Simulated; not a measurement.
ZrO2: band structure with PBE

**Experimental background.**

From “The Role of Oxygen Vacancies in Phase Transition and the Optical Absorption Properties within Nanocrystalline ZrO2”, 2024, pmc:11173411, for a bulk crystal of ZrO2: band gap 5.83 eV (direct).

ZrO2:

```
Zr O
1.0
     5.14870    0.00000    0.00000
     0.00000    5.20230    0.00000
    -0.84776    0.00000    5.25516
Zr O
4 8
Direct
  0.27620 0.46030 0.70900
  0.72380 0.96030 0.79100
  0.72380 0.53970 0.29100
  0.27620 0.03970 0.20900
  0.06940 0.16850 0.84630
  0.93060 0.66850 0.65370
  0.93060 0.83150 0.15370
  0.06940 0.33150 0.34630
  0.44900 0.74410 0.97920
  0.55100 0.24410 0.52080
  0.55100 0.25590 0.02080
  0.44900 0.75590 0.47920
```

```
Program                             : unnamed code
Task                                : band structure
Functional                          : PBE
Potentials or basis                 : built-in PAW earlier set
Cutoff                              : 930 eV (not typed: the program's choice for these potentials)
k mesh                              : 5 × 5 × 5
Occupations                         : fermi-dirac, width 0.05 eV
Spin                                : no spin polarisation
Path                                : [["G", "Y", "H", "C", "E", "M1", "A", "X", "H1"], ["M", "D", "Z"], ["Y", "D"]]
Points for each segment of the path : 10
```

The pressure is 4.9 GPa, the largest force is 0.140 eV/Å and the band gap on the k mesh is 3.69 eV, indirect (least direct gap 3.75 eV). The band gap along the path is 3.67 eV, indirect (least direct gap 3.72 eV).

Forces in eV/Å, atoms in the order of the input:
```
Zr  -0.003 -0.112  0.084
Zr   0.003 -0.112 -0.084
Zr   0.003  0.112 -0.084
Zr  -0.003  0.112  0.084
O   -0.050  0.012 -0.076
O    0.050  0.012  0.076
O    0.050 -0.012  0.076
O   -0.050 -0.012 -0.076
O   -0.031 -0.112 -0.033
O    0.031 -0.112  0.033
O    0.031  0.112  0.033
O   -0.031  0.112 -0.033
```

Stress tensor (GPa, compression positive):
```
 4.77  0.00 -0.34
 0.00  5.26  0.00
-0.34  0.00  4.67
```

Levels at the corners of the path, in eV from the valence-band top:
```tsv
point	band 46	band 47	band 48	band 49	band 50	band 51
Γ	-0.50	-0.21	0.00	4.04	4.38	4.66
Y	-0.75	-0.46	-0.46	4.26	4.26	4.55
H	-0.72	-0.62	-0.33	3.80	3.96	4.84
C	-0.93	-0.47	-0.47	3.86	3.86	4.90
E	-1.00	-0.69	-0.69	4.10	4.10	4.63
M1	-0.99	-0.67	-0.67	4.12	4.12	4.66
A	-0.93	-0.56	-0.56	4.30	4.30	4.63
X	-0.55	-0.41	-0.07	3.67	4.54	4.58
H1	-0.72	-0.62	-0.33	3.80	3.96	4.84
M	-0.99	-0.67	-0.67	4.12	4.12	4.66
D	-0.88	-0.64	-0.64	4.37	4.37	4.53
Z	-0.82	-0.43	-0.43	4.52	4.52	4.90
Y	-0.75	-0.46	-0.46	4.26	4.26	4.55
D	-0.88	-0.64	-0.64	4.37	4.37	4.53
```

It took 110 s on 2 threads of Arm Neoverse V1 (shared host), peak memory 2 GiB.

Against the measured gap of ZrO2, 5.83 eV (direct; quoted in “The Role of Oxygen Vacancies in Phase Transition and the Optical Absorption Properties within Nanocrystalline ZrO2”, 2024, pmc:11173411), the calculated 3.67 eV is off by -2.16 eV. Spin-orbit coupling on Zr is left out. The value is that of PBE, without temperature or zero-point motion. Semilocal functionals fall short of measured gaps as a rule.
